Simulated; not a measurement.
# TiO2, space group P4_2/mnm: a point defect in a supercell

Run with the DFT code, driven from Python.

Contents of `tio2.extxyz`:
```text
6
Lattice="4.5922 0.0 0.0 0.0 4.5922 0.0 0.0 0.0 2.9574" Properties=species:S:1:pos:R:3 pbc="T T T"
Ti    0.00000000    0.00000000    0.00000000
Ti    2.29610000    2.29610000    1.47870000
O     1.40043731    1.40043731    0.00000000
O     0.89566269    3.69653731    1.47870000
O     3.19176269    3.19176269    0.00000000
O     3.69653731    0.89566269    1.47870000
```

The script, `run_defect.py`:
```python
# -*- coding: utf-8 -*-
"""A vacancy in a supercell of TiO2, against the perfect cell."""

import dft as az
import numpy as np


def main():
    tio2 = az.Crystal.from_extxyz("tio2.extxyz")
    host = tio2.supercell(1, 1, 2)
    defective = host.vacancy("O", at=(0.19504, 0.80496, 0.5))

    def settled(structure):
        return (
            structure.calculation()
            .pseudopotentials("nc")
            .scf(max_iterations=100, lower_state_search="standard", self_checks="high")
            .kpoints(2, 2, 1, shift=0.5)
            .eigensolver("auto", mixed_precision=False)
            .mixing("anderson", preconditioner="resta")
            .functional("r2scan")
            .occupations("gaussian", width=0.02)
            .band_table()
        )


    # the dielectric constant is a typed guess; take it from a response run in earnest
    perfect = settled(host).run().report
    base = (
        settled(defective)
        .charge(-2)
        .charged_corrections(epsilon=3.0)
        .relax(force_tolerance=0.03, max_steps=40)
    )
    done = base.run()
    r = done.report

    n_host, n_defect = len(perfect["lattice"]["sites"]), len(r["lattice"]["sites"])
    print(f"perfect cell: {n_host} atoms, F = {perfect['free_energy_ev']:.4f} eV")
    print(f"defect cell:  {n_defect} atoms, F = {r['free_energy_ev']:.4f} eV")
    # chemical potentials are still to be added to this difference
    print(f"difference {r['free_energy_ev'] - perfect['free_energy_ev']:.4f} eV (no chemical potentials)")
    print(f"point-charge correction {done.charged_corrections().monopole_ev:.3f} eV at charge {-2:+d}")

    for site in done.lattice.sites:
        print(f"{site.symbol:2s}", " ".join(f"{v:8.4f}" for v in site.position_ang))

    pull = np.linalg.norm(r["forces_ev_ang"], axis=1)
    for atom in np.argsort(-pull)[:5]:
        print(f"force on {done.lattice.sites[atom].symbol}{atom}: {pull[atom]:.3f} eV/A")


if __name__ == "__main__":
    main()
```

Running `python run_defect.py` prints:
```text
DeckWarning: basis.ecutwfc = 1290 eV, auto-derived from the records' recommended cutoffs: set by O (normal level)
--- The result so far, ahead of a search for a lower minimum behind the relaxation; the run's own can be another ---
--- Relaxed structure (14 steps of the walk, 12 accepted, 0 SCFs on fresh bases) ---
  F+E_penalty+E_count = -10339.03654990 eV   max|allowed force component| = 1.259e-2 eV/Å
  atoms:
    - { symbol: Ti, position: [0.006341128824926189, -0.006341128824926189, -0.0027320316999115113] }
    - { symbol: Ti, position: [0.42595980989833226, 0.5740401901016676, 0.25] }
    - { symbol: O, position: [0.30500233066613436, 0.3029914483333801, 0.007980103734782265] }
    - { symbol: O, position: [0.6970085516666197, 0.6949976693338658, 0.007980103734782265] }
    - { symbol: O, position: [0.8424827787907143, 0.15751722120928574, 0.25] }
    - { symbol: Ti, position: [0.006341128824926189, -0.006341128824926189, 0.5027320316999115] }
    - { symbol: Ti, position: [0.5100702458016658, 0.4899297541983342, 0.75] }
    - { symbol: O, position: [0.30500233066613436, 0.3029914483333801, 0.49201989626521786] }
    - { symbol: O, position: [0.20978441071062903, 0.790215589289371, 0.75] }
    - { symbol: O, position: [0.6970085516666197, 0.6949976693338658, 0.49201989626521786] }
    - { symbol: O, position: [0.7999587320477768, 0.2000412679522233, 0.75] }
perfect cell: 12 atoms, F = -10826.5240 eV
defect cell:  11 atoms, F = -10339.0365 eV
difference 487.4875 eV (no chemical potentials)
point-charge correction 5.328 eV at charge -2
Ti   0.0291  -0.0291  -0.0162
Ti   1.9561   2.6361   1.4787
O    1.4006   1.3914   0.0472
O    3.2008   3.1916   0.0472
O    3.8688   0.7234   1.4787
Ti   0.0291  -0.0291   2.9736
Ti   2.3423   2.2499   4.4361
O    1.4006   1.3914   2.9102
O    0.9634   3.6288   4.4361
O    3.2008   3.1916   2.9102
O    3.6736   0.9186   4.4361
force on Ti1: 0.014 eV/A
force on Ti0: 0.014 eV/A
force on Ti5: 0.014 eV/A
force on O10: 0.010 eV/A
force on O8: 0.010 eV/A
```
(Warnings from the package without file and line.)

What to keep in mind:
- These settings explore the input space; cutoff and mesh may be short of convergence.
- The run is spin-unpolarised.
- Such functionals run on norm-conserving files made under PBE, which can move pressures by some GPa.
- Energy and stress may still move on a finer k-point mesh.
- The difference holds no chemical potentials.
- In a crystal with a gap the Fermi level's place inside it depends on smearing and mesh.
- The starting cell is as deposited in a crystallographic database; the results hold for this polymorph, which needn't be the stable one.
- The supercell is small, so the defect meets its images and the energies aren't those of an isolated defect; a partly filled defect level may also lower its energy by spin or distortion. For a charged cell the difference holds no correction, alignment or term for the electrons' reservoir.
- Finished in 9.7 min on 1 thread of Arm Neoverse V2 (shared host), peak memory 1.4 GiB.

(A comment or docstring line of the script was reworded after the run, the code is as it ran; lines on the test bed's own set-up are left out of the output.)
